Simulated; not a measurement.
# KLaGeS4: the band gap up the ladder of functionals

The task here is to estimate one member of a computed series from the others.

Program: an electronic-structure code. PAW datasets, plane waves. No spin polarisation and no zero-point or thermal motion.

**The structure to begin with**

The cell was relaxed beforehand with r2SCAN.

The symmetry is P2_1 (No. 4, monoclinic); a = 6.720 Å, b = 6.783 Å, c = 8.722 Å, β = 107.2° in the conventional setting, 27.13 Å³ an atom. Around K lie 8 S at 3.26–3.67 Å; around La lie 7 S at 2.91–3.11 Å; around Ge lie 4 S at 2.18–2.23 Å; around S lie 1 Ge at 2.22 Å and 2 La at 2.99–3.02 Å; around S lie 1 Ge at 2.18 Å and 1 La at 2.91 Å and 1 K at 3.26 Å.

Coordinates:

```cif
data_structure
_symmetry_space_group_name_H-M 'P2_1'
_symmetry_Int_Tables_number 4
_cell_length_a 6.7197
_cell_length_b 6.7829
_cell_length_c 8.7223
_cell_angle_alpha 90.000
_cell_angle_beta 107.163
_cell_angle_gamma 90.000
_cell_volume 379.85
loop_
_atom_site_label
_atom_site_type_symbol
_atom_site_symmetry_multiplicity
_atom_site_Wyckoff_symbol
_atom_site_fract_x
_atom_site_fract_y
_atom_site_fract_z
_atom_site_occupancy
K1 K 2 a 0.73199 0.48739 0.93462 1
La1 La 2 a 0.23157 0.00361 0.55420 1
Ge1 Ge 2 a 0.22038 0.47346 0.31588 1
S1 S 2 a 0.01539 0.73494 0.73048 1
S2 S 2 a 0.41755 0.47091 0.15668 1
S3 S 2 a 0.97726 0.24043 0.71522 1
S4 S 2 a 0.41169 0.42842 0.56927 1
```

Set-up of the first run:

The input, input.yaml:

```yaml
crystal:
  lattice:
    - [6.7196720976, 0.0, 0.0250934385]
    - [0.0, 6.7829487683, 0.0]
    - [-2.6050138626, 0.0, 8.3242202368]
  atoms:
    - { symbol: K, position: [0.7319936396, 0.4873861475, 0.934615207] }
    - { symbol: K, position: [0.2680063604, 0.9873861475, 0.065384793] }
    - { symbol: La, position: [0.2315688885, 0.0036073092, 0.5542037423] }
    - { symbol: La, position: [0.7684311115, 0.5036073092, 0.4457962577] }
    - { symbol: Ge, position: [0.2203838953, 0.4734636444, 0.3158819884] }
    - { symbol: Ge, position: [0.7796161047, 0.9734636444, 0.6841180116] }
    - { symbol: S, position: [0.0153873341, 0.7349403124, 0.7304770809] }
    - { symbol: S, position: [0.4175492493, 0.4709085153, 0.1566774278] }
    - { symbol: S, position: [0.9772643886, 0.2404301093, 0.7152220922] }
    - { symbol: S, position: [0.4116935774, 0.428423962, 0.5692719216] }
    - { symbol: S, position: [0.5824507507, 0.9709085153, 0.8433225722] }
    - { symbol: S, position: [0.0227356114, 0.7404301093, 0.2847779078] }
    - { symbol: S, position: [0.9846126659, 0.2349403124, 0.2695229191] }
    - { symbol: S, position: [0.5883064226, 0.928423962, 0.4307280784] }
kpoints:
  mp_grid: { grid: [4, 4, 4] }
  band_path:
    path:
      - [0.0, 0.0, 0.0]
      - [-1.164935782161e-35, 0.5, -4.58670124578e-18]
      - [1.721552378251e-19, 0.5, 0.5]
      - [1.721552378251e-19, 6.927242112664e-35, 0.5]
      - [0.0, 0.0, 0.0]
      - [-0.5, 3.535169016666e-19, 0.5]
      - [-0.5, 0.5, 0.5]
      - [-1.164935782161e-35, 0.5, -4.58670124578e-18]
      - [-0.5, 0.5, -6.014648321615e-17]
      - [-0.5, 3.535169016666e-19, -6.014648321615e-17]
      - [0.0, 0.0, 0.0]
    npoints: 10
hamiltonian:
  xc: pbe
scf:
  occupations: { method: fermi_dirac, width: 0.02 }
  n_extra_bands: 7
output:
  forces: true
  stress: true
  eigenvalues: true
  write_density: true
  write_potential: true
  elf: true
  volumetric_format: npy
```

Among the steps run: PBE band path; r2SCAN; HSE06; PBE+SOC; PBE0 at the same geometry.

One of the session's tables, all rows but one given; the rest of the session is left out.

| level | gap (eV) |
| --- | --- |
| PBE | 2.46 |
| r2SCAN | 2.84 |
| HSE06 | ? |
| PBE+SOC | 2.45 |
| PBE0 | 4.18 |

Estimate the missing values for HSE06.

The run gave: gap (eV): 3.46. In the column «gap (eV)» it lies between r2SCAN (2.84) and PBE0 (4.18).

Meshes: PBE 4×4×4, r2SCAN 4×4×4, HSE06 2×2×2, PBE+SOC 4×4×4, PBE0 2×2×2

Against HSE06, PBE is short by 1.00 eV, at 71 % of it, and r2SCAN 82 %. PBE0 lies 0.72 eV above HSE06, which differs from it by screening the long-range exchange.

Caveats from the session: Warnings in the runs' records: stress scf threshold loose, stress exchange threshold loose.

Timing: 5 timed runs behind this (inputs of 14 atoms) took 10 s to 2 min of wall time each (median 38 s), on one NVIDIA H100 GPU, with 2 threads of AMD EPYC 7R13 (Zen 3). For example: r2SCAN single point, 10 s; PBE band structure, 38 s; HSE06 single point, 83 s; PBE0 single point, 2 min. This isn't a like-for-like benchmark. The hosts were shared with other jobs. The program was a development build.
